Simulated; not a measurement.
Input and command of a calculation (plane waves; scalar-relativistic PAW potentials unless the input names others):

```yaml
crystal:
  lattice:
    - [2.7371617745, 0.0, 0.0]
    - [-0.9123872582, 2.5806208692, 0.0]
    - [0.0, 0.0, 23.9395329212]
  atoms:
    - { symbol: Mo, position: [0.5, 0.5, 0.31733281], spin: 2.0 }
    - { symbol: Mo, position: [0.0, 0.0, 0.4061057362] }
    - { symbol: Mo, position: [0.5, 0.5, 0.4999999995] }
    - { symbol: Mo, position: [0.0, 0.0, 0.5938942648] }
    - { symbol: Mo, position: [0.5, 0.5, 0.6826671896] }
basis:
  ecutwfc: 420
kpoints:
  mp_grid: { grid: [13, 13, 1] }
hamiltonian:
  xc: pbe
scf:
  occupations: { method: gaussian, width: 0.1 }
  max_iter: 80
output:
  forces: true
  eigenvalues: true
efield:
  axis: 3
  dipole_correction: true
  ramp_width: 0.04
```

```bash
dft run input.yaml --threads 4 --pin off --max-ram 8192MiB --backend cpu --events-out ev --progress --plain --runs-dir out
```

Will this input run?

The program refuses it, because of a moment without spin polarisation (crystal.atoms[0].spin: not typed → 2.0). Without that key it is accepted.

Abridged log:
```
Error: inconsistent input (magnetization.spin_polarized): false but per-atom `spin:`, `per_species`, `initial_magnetization`, `magnetic_field`, or `spin_locking` is set
```